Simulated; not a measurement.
Calculated ¹¹⁹Sn Mössbauer parameters for Zn₃Sn₂O₇

Cell: a Materials Project structure (computed, not necessarily an observed phase), atoms as given.

```
Zn Sn O
1.0
     9.53069   -2.71479    0.00000
     9.53069    2.71479    0.00000
     0.00000    0.00000    5.38853
Zn Sn O
6 4 14
Direct
  0.74365 0.25635 0.77238
  0.25635 0.74365 0.27238
  0.57725 0.01519 0.70842
  0.42275 0.98481 0.20842
  0.98481 0.42275 0.70842
  0.01519 0.57725 0.20842
  0.35697 0.85071 0.74483
  0.64303 0.14929 0.24483
  0.85071 0.35697 0.24483
  0.14929 0.64303 0.74483
  0.92821 0.65996 0.83467
  0.07179 0.34004 0.33468
  0.65996 0.92821 0.33468
  0.34004 0.07179 0.83467
  0.28058 0.44883 0.41725
  0.71942 0.55117 0.91725
  0.44883 0.28058 0.91725
  0.55117 0.71942 0.41725
  0.84207 0.00777 0.57405
  0.15793 0.99223 0.07405
  0.37846 0.62154 0.64917
  0.62154 0.37846 0.14917
  0.99223 0.15793 0.57405
  0.00777 0.84207 0.07405
```

Atom numbers follow the list; atoms alike are taken as one site, whose name carries the number of the first.

All values are calculated (DFT, r2SCAN, plane waves and PAW, scalar-relativistic, 500 eV cutoff, Γ-centred 4×4×4 k-points, Fermi–Dirac smearing 0.02 eV), not measured.

Isomer shifts (against SnO₂) follow from the electron density at the nucleus, δ = α(ρ − ρ₀), with α = 0.093 mm s⁻¹ a₀³ and ρ₀ = 183072.84 a₀⁻³ from a line fitted to 8 measured compounds at this level of theory (rms miss 0.14 mm/s). ΔE_Q = ½eQV_zz(1 + η²/3)^½ with Q = -0.132 b for the 23.9 keV state.

(1) What would the ¹¹⁹Sn spectrum's parameters be?

Answers

(1) 

| site | atoms | first shell | ρ − ρ₀ (a₀⁻³) | δ (mm/s) | ΔE_Q (mm/s) | η |
| --- | --- | --- | --- | --- | --- | --- |
| Sn | 7, 8, 9, 10 | 6 O at 2.06–2.16 Å | 1.9 | 0.18 | -0.58 | 0.86 |

The shift of Sn is typical of Sn(IV) in an ionic setting.

At this cell the r2SCAN pressure is -8 GPa, so with r2SCAN the cell would shrink if it were relaxed. The entry's cell may itself be off. Without spin–orbit coupling (the program notes it for Sn) the gradients can shift by some per cent, and by up to a factor of two, as the program warns. With these PAW files V_zz is typically within 2 to 3 % of all-electron values, but misses above 10 % occur on Sn.

Timing: the run behind this (24 atoms in its input) took 3.5 min of wall time on one thread of Intel Xeon Platinum 8259CL (Skylake/Cascade Lake). Launch command: `dft run input.yaml --threads 1 --pin off --max-ram 2560MiB --backend cpu --events-out ev --progress --plain --runs-dir out`. The host was shared, so the time is rough. The program was a development build.
